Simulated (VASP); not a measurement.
A run of VASP 6.6.1 is set up as follows.

Contents of INCAR:

```
SYSTEM = WS2
PREC = Accurate
ENCUT = 600
EDIFF = 1E-7
ISMEAR = 0
SIGMA = 0.03
LREAL = .False.
LASPH = .True.
NELM = 80
ALGO = Normal
ISIF = 3
LWAVE = .False.
LCHARG = .False.
GGA = PE
IVDW = 12
IBRION = 2
NSW = 90
EDIFFG = -0.005
LATTICE_CONSTRAINTS = .TRUE. .TRUE. .FALSE.
KPAR = 4
```

Contents of KPOINTS:

```
regular mesh
0
Gamma
  12 12 1
  0 0 0
```

The input POSCAR:

```
WS2                                     
1.0
    3.1575363355      0.0000000000      0.0000000000
   -1.5787681678      2.7345066760      0.0000000000
    0.0000000000      0.0000000000     27.3750000000
  S               W             
     4     2
Direct
     0.3333333300000021    0.6666666699999979    0.3313718077518264
     0.3333333300000021    0.6666666699999979    0.4464472737497661
     0.6666666699999979    0.3333333300000021    0.5535527262502340
     0.6666666699999979    0.3333333300000021    0.6686281922481735
     0.6666666699999979    0.3333333300000021    0.3889382506170675
     0.3333333300000021    0.6666666699999979    0.6110617493829326
```

Potentials or basis: VASP PAW PBE potentials, release 64 (S, W_sv).

The run is started by

```bash
$ cat potpaw_PBE.64/S/POTCAR potpaw_PBE.64/W_sv/POTCAR > POTCAR
$ mpirun -np 4 vasp_std > vasp.out
```

Q: Predict the relaxed cell.

A: a = 3.157 Å, b = 3.157 Å, c = 27.375 Å, α = 90.00°, β = 90.00°, γ = 120.00°.

Q: What does it give for the relaxed volume?

A: 39.38 Å³/atom.

Final structure:
```
CELL_PARAMETERS angstrom
3.15692 0.00000 0.00000
-1.57846 2.73397 0.00000
0.00000 0.00000 27.37500
ATOMIC_POSITIONS crystal
S 0.33333 0.66667 0.33134
S 0.33333 0.66667 0.44646
S 0.66667 0.33333 0.55354
S 0.66667 0.33333 0.66866
W 0.66667 0.33333 0.38894
W 0.33333 0.66667 0.61106
```

The PBE+D3(BJ) cell relaxation behind this (6 atoms in its input) needed 1.9 min of wall time on 4 MPI ranks of AMD EPYC 9R45 (Zen 5). The host was shared with other jobs.
